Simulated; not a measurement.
## CsI (Fm-3m) under strain

CsI (Fm-3m) from a database structure, relaxed with r2SCAN in a plane-wave code. Space group Fm-3m (No. 225), cubic; conventional cell a = 7.786 Å, 58.99 Å³ an atom. Cs is surrounded by 6 I at 3.89 Å; I is surrounded by 6 Cs at 3.89 Å.

The axes x, y and z are those of this cell:
```yaml
crystal:
  lattice:
    - [0.00000, 3.89277, 3.89277]
    - [3.89277, 0.00000, 3.89277]
    - [3.89277, 3.89277, 0.00000]
  atoms:
    - { symbol: Cs, position: [0.00000, 0.00000, 0.00000] }
    - { symbol: I, position: [0.50000, 0.50000, 0.50000] }
```

Unstrained: PBE gives a direct gap of 3.926 eV at Γ. The r2SCAN gap is direct at Γ: 4.478 eV. The HSE06 gap is direct at Γ: 4.887 eV. Meshes: PBE 6×6×6, r2SCAN 6×6×6, HSE06 4×4×4. Strains are changes of length per length, and xy shears are angles. After each strain the atoms were relaxed again with r2SCAN in this cell and within any symmetry left, so distortions that break it or need a larger cell weren't tested; points keep the names that they have in the unstrained zone. Spin-unpolarised throughout; all numbers are computed.

Changes of the least gap in eV (an overlap counts as a negative gap):
```
                                      strain  volume change (%)  space group     PBE  r2SCAN   HSE06  energy rise, r2SCAN (meV/atom)
xy shear, engineering strain (angle) -5.01 %               -0.1         Immm  -0.040  -0.041  -0.041                             1.0
           isotropic -3.73 % on every length              -10.8        Fm-3m  +0.254  +0.214  +0.274                            26.4
```

Xy shear, engineering strain (angle) -5.01 %. HSE06: the gap goes from 4.887 to 4.846 eV (-0.041 eV); with r2SCAN the top three valence levels at Γ, degenerate before, become 1+1+1 from the top over 63 meV. Stress change with r2SCAN, compression positive: xx 0.00, yy 0.00, zz -0.01, xy +0.11 GPa.

Isotropic -3.73 % on every length. r2SCAN: the gap goes from 4.478 to 4.692 eV (+0.214 eV); it turns from direct (Γ) to indirect (Γ → X). HSE06: the gap goes from 4.887 to 5.161 eV (+0.274 eV). Stress change with r2SCAN, compression positive: xx +1.48, yy +1.48, zz +1.48 GPa. For HSE06, dE_g/d ln V = -2.4 eV over this step.

No spin-orbit coupling is included; it can move band edges with weight on the heavy atoms by tenths of an eV.

The meshes of the hybrids are coarse, so their gaps aren't converged to the digits shown.

The splittings at Γ are without spin-orbit coupling, which is tenths of an eV in such compounds, regroups them and changes the shifts of the gap.

Wall time of the runs with 2 atoms in the input: PBE single point (3 runs), 0.77 to 3.8 s each; r2SCAN single point (3 runs), 1.9 to 9.2 s each; HSE06 single point (3 runs), 24 to 78 s each. They ran on 4 threads of Arm Neoverse N1 or Arm Neoverse V2. Launch command of the longest: `dft run input.yaml --threads 4 --pin off --max-ram 3686MiB --backend cpu --events-out ev --progress --plain --runs-dir out`. This isn't a like-for-like benchmark. The hosts were shared with other jobs. The program was a development build.
